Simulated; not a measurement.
**ZnIn₂S₄: ³³S NMR of the central transition**

Cell: a computed structure from the Materials Project (it need not be an observed phase).

Space group Fd-3m:1 (No. 227); a = 10.7523 Å.

```csv
site,Wyckoff,site symmetry,x,y,z
Zn,8a,-43m,0.7500,0.7500,0.2500
In,16d,.-3m,0.1250,0.3750,0.8750
S,32e,.3m,0.3706,0.3706,0.8706
```

One atom of each set is listed; the run and its k-mesh use a cell of 14 atoms with edges of 7.60, 7.60, 7.60 Å.

All values are calculated (DFT, PBE, plane waves and PAW, scalar-relativistic, 420 eV cutoff, Γ-centred 3×3×3 k-points, fixed occupations), not measured.

³³S has I = 3/2 and Q = -69.40 mb (Pyykkö 2018); at 18.8 T its Larmor frequency is ν₀ = 61.5 MHz. Only the quadrupole interaction is simulated: positions count from each site's isotropic chemical shift, and shift anisotropy, dipolar and J coupling are left out.

Task: Give C_Q, η, the quadrupolar product P_Q = |C_Q|(1 + η²/3)^½, the second-order isotropic shift and the breadth of the pattern (static powder) for each S site.

Result: 

| site | first shell | C_Q (MHz) | η | P_Q (MHz) | δ_QIS (ppm) | breadth (kHz) |
| --- | --- | --- | --- | --- | --- | --- |
| S | 1 Zn at 2.41 Å, 3 In at 2.64 Å | -7.45 | 0.00 | 7.45 | -367 | 118 |

δ_QIS = −(ν_Q²/30ν₀²)[I(I+1) − 3/4](1 + η²/3) × 10⁶ ppm with ν_Q = 3|C_Q|/[2I(2I−1)]; it falls as 1/B₀² in ppm, and the breadth as 1/B₀ in kHz.

An axis of threefold or higher order runs through S, so V_zz lies along it and η is zero.

Without spin–orbit coupling (the program notes it for In) the gradients can shift by some per cent, and by up to a factor of two, as the program warns.

Cost: the run behind this (14 atoms in its input) took 73 s on one thread of Arm Neoverse V1. Launch command: `dft run input.yaml --threads 1 --pin off --max-ram 2560MiB --backend cpu --events-out ev --progress --plain --runs-dir out`. The host was shared, and the program was a development build.
